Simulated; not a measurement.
# Two states of CrCdF6

```
Cd Cr F
1.0
     2.59327    1.49722    4.73415
    -2.59327    1.49722    4.73415
     0.00000   -2.99445    4.73415
Cd Cr F
1 1 6
Direct
  0.50000 0.50000 0.50000
  0.00000 0.00000 0.00000
  0.22000 0.63000 0.92500
  0.92500 0.22000 0.63000
  0.63000 0.92500 0.22000
  0.78000 0.37000 0.07500
  0.07500 0.78000 0.37000
  0.37000 0.07500 0.78000
```

The numbers come from plane-wave PAW DFT: r2SCAN, 500 eV, 4×4×4 Γ-centred k points, fermi-dirac occupations (width 0.014 eV). Nothing was relaxed.

State A: no moments (no spin polarisation). State B: Cr2 up (collinear spin).

Compare the two self-consistent states.

State B is lower by 218.7 meV an atom at zero smearing; in free energy at this smearing B lies -217.3 meV an atom from A.

```tsv
state	free energy (meV/atom)	largest moment in a small sphere (μB)	net moment (μB/cell)	gap on mesh (eV)	pressure (GPa)	largest force (eV/Å)
A	217.3	0.00	0.00	metal	-6.4	0.84
B	0.0	1.67	2.00	0.69	-5.5	0.73
```

Origin: a database entry at a rescaled volume. Caveats: the Fermi level lies in a narrow band between gaps, which spin or distortion may split; the k mesh is coarse if the cell is a metal.

Cost: of two timed runs behind this (inputs of 8 atoms), the shorter needed 50 s of wall time and the longer 1.8 min, on one thread (processor not recorded). The program was a development build.
